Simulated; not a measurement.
This script for relaxations under a series of pressures of SrHI, space group P4/nmm with the DFT code, driven from Python holds a mistake.

`compress.py`:
```python
'''Cell of SrHI under pressure.'''

import dft
import numpy as np
import pandas as pd
from pymatgen.core import Lattice, Structure
from pymatgen.io.ase import AseAtomsAdaptor

SMEARING = 'Fixed'
MESH = (6, 6, 4)
CUTOFF_EV = 510
TOLERANCE = 1e-09

def edges_and_angles(cell):
    cell = np.asarray(cell)
    a, b, c = np.linalg.norm(cell, axis=1)
    cosines = cell[1] @ cell[2] / (b * c), cell[0] @ cell[2] / (a * c), cell[0] @ cell[1] / (a * b)
    return (a, b, c, *np.degrees(np.arccos(cosines)))

pmg_structure = Structure(
    Lattice([[4.371, 0.0, 0.0], [0.0, 4.371, 0.0], [0.0, 0.0, 8.45]]),
    ['Sr', 'Sr', 'H', 'H', 'I', 'I'],
    [
        [0.0, 0.5, 0.2],
        [0.5, 0.0, 0.8],
        [0.0, 0.0, 0.0],
        [0.5, 0.5, 0.0],
        [0.0, 0.5, 0.7],
        [0.5, 0.0, 0.3],
    ],
)
crystal = dft.Crystal.from_ase(AseAtomsAdaptor.get_atoms(pmg_structure))

calculation = (
    crystal.calculation()
    .occupations(SMEARING)
    .kpoints(*MESH)
    .basis(CUTOFF_EV)
    .scf(tolerance=TOLERANCE)
    .functional(dft.Functional.PBESOL)
)

# H = F + PV, with 1 GPa A^3 = 1/160.21766 eV
rows = []
for pressure in [0, 5, 10, 20]:
    result = calculation.relax(cell=True, pressure=pressure, max_steps=30, fix_cell=['lengths']).run()
    cell = result.lattice.cell_ang
    n_atoms = len(result.lattice.sites)
    volume = abs(np.linalg.det(cell)) / n_atoms
    enthalpy = result.report['free_energy_ev'] / n_atoms + pressure * volume / 160.21766
    rows.append((pressure, volume, enthalpy, *edges_and_angles(cell)))
    print(f'{pressure} GPa done: {volume:.4f} A^3/atom')

table = pd.DataFrame(rows, columns=['P_GPa', 'V_A3_atom', 'H_eV_atom', 'a', 'b', 'c', 'alpha', 'beta', 'gamma'])
print(table.round(4).to_string(index=False))
p, v = np.array([row[0] for row in rows], float), np.array([row[1] for row in rows])
print('mean bulk modulus between rows (GPa):', np.round(-np.diff(p) / np.diff(np.log(v)), 1))
```

Output of `python compress.py`:
```text
Traceback (most recent call last):
  File "compress.py", line 46, in <module>
    result = calculation.relax(cell=True, pressure=pressure, max_steps=30, fix_cell=['lengths']).run()
             ~~~~~~~~~~~~~~~~~^^^^^^^^^^^^^^^^^^^^^^^^^^^^^^^^^^^^^^^^^^^^^^^^^^^^^^^^^^^^^^^^^^
  ...
dft.errors.InputError: .relax(fix_cell[0]='lengths'): not one of a, b, c, alpha, beta, gamma, b/a, c/a, c/b, volume, angles, shape  [relax.cell.fix[]]
```
(Library frames cut from the traceback.)

What is wrong, and how is it mended?

The fault: unknown cell word. The correction:

`compress.py`
```python
'''Cell of SrHI under pressure.'''

import dft
import numpy as np
import pandas as pd
from pymatgen.core import Lattice, Structure
from pymatgen.io.ase import AseAtomsAdaptor

SMEARING = 'Fixed'
MESH = (6, 6, 4)
CUTOFF_EV = 510
TOLERANCE = 1e-09

def edges_and_angles(cell):
    cell = np.asarray(cell)
    a, b, c = np.linalg.norm(cell, axis=1)
    cosines = cell[1] @ cell[2] / (b * c), cell[0] @ cell[2] / (a * c), cell[0] @ cell[1] / (a * b)
    return (a, b, c, *np.degrees(np.arccos(cosines)))

pmg_structure = Structure(
    Lattice([[4.371, 0.0, 0.0], [0.0, 4.371, 0.0], [0.0, 0.0, 8.45]]),
    ['Sr', 'Sr', 'H', 'H', 'I', 'I'],
    [
        [0.0, 0.5, 0.2],
        [0.5, 0.0, 0.8],
        [0.0, 0.0, 0.0],
        [0.5, 0.5, 0.0],
        [0.0, 0.5, 0.7],
        [0.5, 0.0, 0.3],
    ],
)
crystal = dft.Crystal.from_ase(AseAtomsAdaptor.get_atoms(pmg_structure))

calculation = (
    crystal.calculation()
    .occupations(SMEARING)
    .kpoints(*MESH)
    .basis(CUTOFF_EV)
    .scf(tolerance=TOLERANCE)
    .functional(dft.Functional.PBESOL)
)

# H = F + PV, with 1 GPa A^3 = 1/160.21766 eV
rows = []
for pressure in [0, 5, 10, 20]:
    result = calculation.relax(cell=True, pressure=pressure, max_steps=30).run()
    cell = result.lattice.cell_ang
    n_atoms = len(result.lattice.sites)
    volume = abs(np.linalg.det(cell)) / n_atoms
    enthalpy = result.report['free_energy_ev'] / n_atoms + pressure * volume / 160.21766
    rows.append((pressure, volume, enthalpy, *edges_and_angles(cell)))
    print(f'{pressure} GPa done: {volume:.4f} A^3/atom')

table = pd.DataFrame(rows, columns=['P_GPa', 'V_A3_atom', 'H_eV_atom', 'a', 'b', 'c', 'alpha', 'beta', 'gamma'])
print(table.round(4).to_string(index=False))
p, v = np.array([row[0] for row in rows], float), np.array([row[1] for row in rows])
print('mean bulk modulus between rows (GPa):', np.round(-np.diff(p) / np.diff(np.log(v)), 1))
```

The mended script runs so:

Output of `python compress.py`:
```text
DeckWarning: relax.cell: scf.convergence.dr2_threshold = 1e-9 eV is looser than the 6e-10 eV advised for a relaxation that steers and ends on the stress (1e-10 eV for each atom of the cell: 6). What [...]
0 GPa done: 25.1133 A^3/atom
5 GPa done: 21.4023 A^3/atom
10 GPa done: 19.7335 A^3/atom
20 GPa done: 17.6538 A^3/atom
 P_GPa  V_A3_atom  H_eV_atom      a      b      c  alpha  beta  gamma
     0    25.1133 -3647.9226 4.2686 4.2686 8.2698   90.0  90.0   90.0
     5    21.4023 -3647.2123 4.2329 4.2329 7.1670   90.0  90.0   90.0
    10    19.7335 -3646.5721 4.1494 4.1494 6.8766   90.0  90.0   90.0
    20    17.6538 -3645.4109 4.0223 4.0223 6.5468   90.0  90.0   90.0
mean bulk modulus between rows (GPa): [31.3 61.6 89.8]
```
(Warnings from the package without file and line, shortened.)

Reading the output:
- Total energies depend on the potentials; only differences at equal settings carry meaning.
- At a fixed pressure a relaxation lowers the enthalpy F + PV, while F alone can rise.
- The starting cell is as deposited in a crystallographic database; the results hold for this polymorph, which needn't be the stable one.
- Symmetry holds the cell in this phase, whether or not it is the stable one at each pressure.
- Timing: 7.2 min on 1 thread of Arm Neoverse V1, on a shared host, peak memory 0.7 GiB.
